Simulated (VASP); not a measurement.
# HfS₂: band gap with a hybrid functional, by functional

HfS₂, P-3m1 (no. 164), 3 atoms in the cell.

| Functional | Gap, path and mesh (eV) | Direct gap, path and mesh (eV) | Gap on the mesh (eV) | Direct gap at Γ (eV) |
|---|---|---|---|---|
| HF | 8.00 | 9.20 | 8.10 | 9.44 |
| B3PW91 (libxc) | 2.37 | 3.25 | 2.45 | 3.38 |
| B1WC (libxc) | 2.04 | 2.90 | 2.12 | 3.05 |

Limits: Unscreened exchange converges slowly with the k mesh, and this mesh is modest; spin-orbit coupling is left out, and with elements this heavy it changes the gap.

## Input of the first row

INCAR.step1:
```
SYSTEM = HfS2
PREC = Accurate ; ENCUT = 450
EDIFF = 1E-5 ; ISMEAR = 0
SIGMA = 0.02 ; LREAL = .False.
LASPH = .True. ; GGA_COMPAT = .False.
ALGO = Normal ; NELM = 150
ISIF = 2 ; LWAVE = .True.
LCHARG = .False. ; GGA = PE
NBANDS = 18 ; KPAR = 4
```

INCAR.step2, as INCAR.step1 but for:
```
- EDIFF = 1E-5
- LWAVE = .True.
+ EDIFF = 1E-6
+ LWAVE = .False.
+ ISTART = 1
+ LHFCALC = .True.
+ AEXX = 1.0
+ ALDAC = 0.0
+ AGGAC = 0.0
+ PRECFOCK = Fast
+ HFRCUT = -1
```

KPOINTS:
```
k-points
0
Gamma
  4 4 4
```

KPOINTS_OPT:
```
path GMKGALHA,LM,KH
6
line-mode
reciprocal
 0.0000000000  0.0000000000  0.0000000000  G
 0.5000000000  0.0000000000  0.0000000000  M

 0.5000000000  0.0000000000  0.0000000000  M
 0.3333333333  0.3333333333  0.0000000000  K

 0.3333333333  0.3333333333  0.0000000000  K
 0.0000000000  0.0000000000  0.0000000000  G

 0.0000000000  0.0000000000  0.0000000000  G
 0.0000000000  0.0000000000  0.5000000000  A

 0.0000000000  0.0000000000  0.5000000000  A
 0.5000000000  0.0000000000  0.5000000000  L

 0.5000000000  0.0000000000  0.5000000000  L
 0.3333333333  0.3333333333  0.5000000000  H

 0.3333333333  0.3333333333  0.5000000000  H
 0.0000000000  0.0000000000  0.5000000000  A

 0.5000000000  0.0000000000  0.5000000000  L
 0.5000000000  0.0000000000  0.0000000000  M

 0.3333333333  0.3333333333  0.0000000000  K
 0.3333333333  0.3333333333  0.5000000000  H
```

POSCAR:
```
HfS2
1.0
    3.6396641800      0.0000000000      0.0000000000
   -1.8198320900      3.1520416411      0.0000000000
    0.0000000000      0.0000000000      6.0555624700
Hf S
1 2
Direct
    0.0000000000      0.0000000000      0.0000000000
    0.3333333333      0.6666666667      0.2360479500
    0.6666666667      0.3333333333      0.7639520500
```

Commands (each step's output is kept before the next begins):
```
cat potpaw_PBE.64/Hf_pv/POTCAR potpaw_PBE.64/S/POTCAR > POTCAR
cp INCAR.step1 INCAR
mpirun -np 4 vasp_std > vasp.out
cp INCAR.step2 INCAR
mpirun -np 4 vasp_std > vasp.out
```

Changes of the last row against the first:
```
(step 2)
- GGA = PE
- AEXX = 1.0
- ALDAC = 0.0
- AGGAC = 0.0
+ GGA = LIBXC
+ LIBXC1 = HYB_GGA_XC_B1WC
+ AEXX = 0.16
```

VASP 6.6.1 took 616 s on 4 cores (Intel Xeon Platinum 8259CL @ 2.50GHz (Skylake/Cascade Lake)), a shared host.
